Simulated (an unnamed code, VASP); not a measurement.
**CuAu3: VASP beside the unnamed code**

```
Cu Au
1.0
     3.86152    0.03598   -0.07769
     0.03598    3.74574    0.00557
    -0.07769    0.00557    3.86876
Cu Au
1 3
Direct
  0.00000 0.00000 0.00000
  0.00000 0.50000 0.50000
  0.50000 0.00000 0.50000
  0.50000 0.50000 0.00000
```

Alike in both runs: task single point; functional PBE; k mesh 10 × 10 × 10; occupations gaussian, width 0.1 eV; no spin polarisation.

|  | VASP | unnamed code |
| --- | --- | --- |
| version | VASP 6.6.1 | unnamed code |
| potentials or method | VASP PAW PBE potentials, release 64 (Cu, Au) | scalar-relativistic, plane waves, PAW |
| plane-wave cutoff (eV) | 520 | 420 |
| valence electrons in the cell | 44 | 76 |

|  | VASP | unnamed code | unnamed code less VASP |
| --- | --- | --- | --- |
| gap on the k mesh at the Fermi level (eV) | none | none | - |
| pressure (GPa) | 38.9 | 38.7 | -0.20 |
| largest component of the traceless stress (GPa) | 3.54 | 3.56 | +0.024 |

A gap of «none» marks a metal or a gap that the smearing closes. The two sets of potentials don't hold the same shells in valence.

Caveats: so large a pressure means that the cell lies far from this level's equilibrium, or that cutoff or potentials fall short (VASP). The runs have no spin-orbit coupling, so splittings on Au are missing.

Cost of the runs:

- unnamed code: 106 s of wall time on 1 thread (processor not recorded), started by `dft run input.yaml --threads 1 --pin off --max-ram 1331MiB --backend cpu --events-out ev --progress --plain --runs-dir out`.

Each run was timed once on a host shared with other jobs, which can slow it. A time includes anything else that the run computed. The unnamed code was a development build. These times show the scale of the cost.
